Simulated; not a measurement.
**ScH$_{2}$: frozen-core PAW against all-electron methods**

```yaml
crystal:
  lattice:
    - [0.00000, 2.39158, 2.39158]
    - [2.39158, 0.00000, 2.39158]
    - [2.39158, 2.39158, 0.00000]
  atoms:
    - { symbol: Sc, position: [0.00000, 0.00000, 0.00000] }
    - { symbol: H, position: [0.25000, 0.25000, 0.25000] }
    - { symbol: H, position: [0.75000, 0.75000, 0.75000] }
```

Atom numbers follow the list: Sc1, H2, H3.

The cell is COD entry 9009038, as deposited and not checked against the literature; nothing was relaxed.

Spin polarisation is left out, and whether a magnetic state lies lower isn't shown here.

Methods: DFT, PBE, PAW with the program's default frozen-core files, scalar-relativistic; DFT, PBE, all-electron PAW with datasets made for the crystal, scalar-relativistic; DFT, PBE, all-electron LAPW, scalar-relativistic.

For PAW: a Γ-centred 9×9×9 k mesh, Fermi–Dirac smearing of 0.03 eV, cutoff 420 eV, no spin polarisation. The crystal-made all-electron datasets (AE datasets) take a cutoff of 280 eV at this cell. LAPW targets a basis error of 1 meV/atom. The runs share mesh, smearing and spin set-up. Plane-wave (PAW) pressures include the program's estimate of the Pulay term.

Stress and pressure are positive in compression.

Levels count from the Fermi level.

```tsv
quantity	PAW	AE datasets	LAPW
pressure (GPa)	-0.44	-0.43	-0.43
highest filled level at U (eV)	-1.128	-1.128	-1.128
lowest empty level at U (eV)	2.547	2.546	2.546
highest filled level at Γ (eV)	-8.936	-8.934	-8.934
lowest empty level at Γ (eV)	0.071	0.068	0.068
highest filled level at K (eV)	-1.128	-1.128	-1.128
lowest empty level at K (eV)	2.547	2.546	2.546
```

Timing: 3 timed runs behind this (inputs of 3 atoms) needed 7 to 25 s of wall time each, on one thread (processor not recorded). The program was a development build.
